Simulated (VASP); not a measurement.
Input of a VASP 6.6.1 run:

File INCAR:

```
PREC = Accurate
ENCUT = 520
EDIFF = 1E-7
ISMEAR = 0
SIGMA = 0.011
LREAL = False
LASPH = True
NELM = 60
ALGO = Normal
ISIF = 2
LWAVE = False
LCHARG = False
GGA = PE
```

KPOINTS

```
Automatic mesh
0
Gamma
  5 5 5
```

POSCAR

```
Sr3SnO
1.0
    5.1200000000      0.0000000000      0.0000000000
    0.0000000000      5.1200000000      0.0000000000
    0.0000000000      0.0000000000      5.1200000000
Sn Sr O
1 3 1
Direct
    0.0000000000      0.0000000000      0.0000000000
    0.5000000000      0.5000000000      0.0000000000
    0.5000000000      0.0000000000      0.5000000000
    0.0000000000      0.5000000000      0.5000000000
    0.5000000000      0.5000000000      0.5000000000
```

Potentials or basis: VASP PAW PBE potentials, release 64 (Sn_d, Sr_sv, O).

Launch:

```sh
$ cat potpaw_PBE.64/Sn_d/POTCAR potpaw_PBE.64/Sr_sv/POTCAR potpaw_PBE.64/O/POTCAR > POTCAR
$ mpirun -np 1 vasp_std > vasp.out
```

Problem. What does it give for the band gap on the k mesh?

Solution. None (metal or under the smearing width).

Problem. What does it give for the pressure?

Solution. 1.6 GPa.

Run time: the PBE single point behind this (5 atoms in its input) took 40 s of wall time on one MPI rank of Intel Xeon Platinum 8488C (Sapphire Rapids). The host was shared with other jobs.
